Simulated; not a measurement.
All numbers below come from an electronic-structure code, DFT PBE+D3(BJ), scalar-relativistic, plane waves, PAW.

Settings: cutoff 420 eV, Γ-centred mesh 4×2×6 on the computed 16-atom cell, Gaussian smearing of 0.02 eV; no spin polarisation.

Structure with the computed forces (eV/Å) in the last three columns:

```xyz
16
Lattice="7.1320 0.0000 0.0000 0.0000 13.8678 0.0000 -0.5978 0.0000 4.7926" Properties=species:S:1:pos:R:3:forces:R:3 pbc="T T T" pressure_GPa=-3.25
S     0.9887    0.6763    3.8576    1.1940    1.6840    1.1200
S     5.2466    7.6102    3.3313   -1.1940    1.6840   -1.1200
S     5.5455   13.1915    0.9350   -1.1940   -1.6840   -1.1200
S     1.2876    6.2576    1.4613    1.1940   -1.6840    1.1200
S     2.8485    1.9620    0.2856   -0.9300   -1.4880   -1.5950
S     3.9845    8.8959    2.1107    0.9300   -1.4880    1.5950
S     3.6856   11.9058    4.5070    0.9300    1.4880    1.5950
S     2.5496    4.9719    2.6819   -0.9300    1.4880   -1.5950
Br    4.2556    1.9907    3.9568   -0.3780   -0.0580    0.2480
Br    1.9796    8.9246    3.2321    0.3780   -0.0580   -0.2480
Br    2.2785   11.8771    0.8358    0.3780    0.0580   -0.2480
Br    4.5545    4.9432    1.5605   -0.3780    0.0580    0.2480
Br    0.0835    2.0857    2.2813    0.1000   -0.3120    0.2770
Br    6.7496    9.0196    0.1150   -0.1000   -0.3120   -0.2770
Br    6.4507   11.7821    2.5113   -0.1000    0.3120   -0.2770
Br   -0.2154    4.8482    4.6776    0.1000    0.3120    0.2770
```

Stress tensor (GPa, compression positive):

```
-3.63  0.00 -1.74
 0.00 -3.03  0.00
-1.74  0.00 -3.11
```

Cost: 1 run of about 1.4 core-minutes, on Intel Xeon Platinum 8175M (Skylake/Cascade Lake) (shared hosts).